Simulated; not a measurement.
**How much do the gradients of LiTiO2 depend on the method?**

Cell: a Materials Project structure (computed, not necessarily an observed phase), taken as it stands.

```cif
data_LiTiO2
_symmetry_space_group_name_H-M 'Fd-3m:1'
_symmetry_Int_Tables_number 227
_cell_length_a 8.2980
_cell_length_b 8.2980
_cell_length_c 8.2980
_cell_angle_alpha 90.000
_cell_angle_beta 90.000
_cell_angle_gamma 90.000
loop_
_atom_site_label
_atom_site_type_symbol
_atom_site_symmetry_multiplicity
_atom_site_Wyckoff_symbol
_atom_site_fract_x
_atom_site_fract_y
_atom_site_fract_z
Li Li 16 c 0.6250 0.3750 0.8750
Ti Ti 16 d 0.3750 0.3750 0.6250
O O 32 e 0.6288 0.3712 0.1288
```

One atom of each set is listed; the run and its k-mesh use a cell of 16 atoms with edges of 5.87, 5.87, 5.87 Å.

First run. Method: Kohn–Sham DFT, PBE, plane waves and PAW, scalar-relativistic, collinear spin, 420 eV cutoff, Γ-centred 7×7×7 k-points, Fermi–Dirac smearing 0.05 eV. Start moments as typed (μB): 1 on each Ti, none on the rest.

```csv
site,V_zz (10²¹ V/m²),η,m (μB)
Li,-0.057,0.00,0.00
Ti,1.75,0.00,0.00
O,-0.20,0.00,0.00
```

Second run. The same atoms and settings, except that the functional is r2SCAN and the cutoff is 500 eV.

**Question.** Given the first result, estimate the second.

**Answer.** 

```csv
site,V_zz,η,change of V_zz,m (μB)
Li,-0.070,0.00,-0.01,0.00
Ti,0.47,0.00,-1.28,0.52
O,-0.70,0.00,-0.50,0.02
```

The largest change of V_zz is on Ti, from 1.75 to 0.47. The absolute magnetisation of the cell goes from 0.0 to 3.3 μB.

With no gap above 0.1 eV, as in a metal, the gradients converge slowly in k; expect changes of a tenth or more on a denser mesh. Semilocal functionals can leave a metal where correlation in the d or f shell opens a gap in the real compound, and that would change the values at and beside Ti. With these PAW files V_zz is typically within 2 to 3 % of all-electron values, but misses above 10 % occur on Li.
For the first run: The start moments die out, and the run ends without spin.
For the second run: The program didn't check the stability of this electronic state in full, so a lower one may lie near. All moments are parallel here, as the start or the cell imposes; many such compounds order antiparallel, where fields and spin densities carried over to other atoms largely cancel. The magnetic order is the one that the run reached from its start moments, not necessarily the measured one (the real compound may not order at all).

Of two timed runs behind this (inputs of 16 atoms), the shorter took 70 s of wall time and the longer 2.6 min, on one thread of Arm Neoverse V1. Launch command: `dft run input.yaml --threads 1 --pin off --max-ram 2560MiB --backend cpu --events-out ev --progress --plain --runs-dir out`. The hosts were shared with other jobs. The program was a development build.
